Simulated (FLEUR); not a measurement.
**TlI: equation of state with PBE**

Crystal: TlI.

```
CELL_PARAMETERS angstrom
4.19800 0.00000 0.00000
0.00000 4.19800 0.00000
0.00000 0.00000 4.19800
ATOMIC_POSITIONS crystal
Tl 0.00000 0.00000 0.00000
I 0.50000 0.50000 0.50000
```

| Quantity | Value |
| --- | --- |
| Program | FLEUR MaX-R8.1 (later development tree) |
| Task | equation of state |
| Functional | PBE |
| Potentials or basis | all-electron |
| Basis | FLAPW |
| Kmax | 3.8 1/bohr |
| k mesh | 6 × 6 × 6 |
| Occupations | fermi-dirac, width 0.05 eV |
| Spin | no spin polarisation |
| Gmax | 11.8 1/bohr |
| Muffin-tin radii | Tl 2.66, I 2.66 bohr |
| lmax | Tl 11, I 11 |
| Local orbitals a species | Tl 5, I 6 |

```yaml
Equilibrium_volume: "39.42 Å³/atom (rough: see the caveat)"
Bulk_modulus: 15.9 GPa (rough)
```

Energy against volume, from the lowest point:
| volume (Å³/atom) | energy (meV/atom) |
| --- | --- |
| 34.772 | 35.86 |
| 35.511 | 24.12 |
| 36.251 | 15.25 |
| 36.991 | 8.51 |
| 37.731 | 3.92 |
| 38.471 | 1.10 |
| 39.211 | 0.00 |

Caveat: the minimum lies near or beyond the end of the volumes run. Spin-orbit coupling is left out, which matters for the levels of I, Tl.
